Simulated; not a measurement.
The system is ScAs.

```
As Sc
1.0
     0.00000    2.73200    2.73200
     2.73200    0.00000    2.73200
     2.73200    2.73200    0.00000
As Sc
1 1
Cartesian
  2.7320 2.7320 2.7320
  0.0000 0.0000 0.0000
```

| Quantity | Value |
| --- | --- |
| Program | unnamed code |
| Task | relaxation of cell and atoms |
| Functional | PBEsol |
| Potentials or basis | built-in PAW |
| Cutoff | 420 eV (not typed: the program's choice for these potentials) |
| k mesh | 8 × 8 × 8 |
| Occupations | fermi-dirac, width 0.05 eV |
| Spin | no spin polarisation |

At the start: volume 20.39 Å³/atom.

Problem. Where does the relaxation end?

Solution. It ends after 5 steps and the volume is 19.81 Å³/atom (-2.9 %); space group Fm-3m (No. 225, to 0.05 Å).

The path:
```
step  energy change (eV)  largest force (eV/Å)  volume (Å³)
   1              0.0000                0.0000        40.78
   2             -0.0047                0.0000        38.81
   3             -0.0096                0.0000        39.65
   4             -0.0096                0.0000        39.62
   5             -0.0094                0.0000        39.62
```

Final structure:
```cif
data_structure
_symmetry_space_group_name_H-M 'P 1'
_symmetry_Int_Tables_number 1
_cell_length_a 3.8265
_cell_length_b 3.8265
_cell_length_c 3.8265
_cell_angle_alpha 60.000
_cell_angle_beta 60.000
_cell_angle_gamma 60.000
_cell_volume 39.62
loop_
_atom_site_label
_atom_site_type_symbol
_atom_site_fract_x
_atom_site_fract_y
_atom_site_fract_z
_atom_site_occupancy
As1 As 0.50000 0.50000 0.50000 1
Sc1 Sc 0.00000 0.00000 0.00000 1
```

Caveat: the plane-wave basis is chosen anew once the cell has moved, so the energies of steps on either side of that aren't comparable; the PAW data sets come from PBE, with cores solved anew for the run's functional, which leaves a small shift of forces and pressure.

The PBEsol cell relaxation behind this (2 atoms in its input) took 1.8 s on 2 threads of Intel Xeon 6975P-C (Granite Rapids), with a peak memory of 0.37 GiB. Launch command: `dft run input.yaml --threads 2 --pin off --max-ram 5632MiB --backend cpu --events-out ev --progress --plain --runs-dir out`. The host was shared, so the time is rough. The program was a development build.
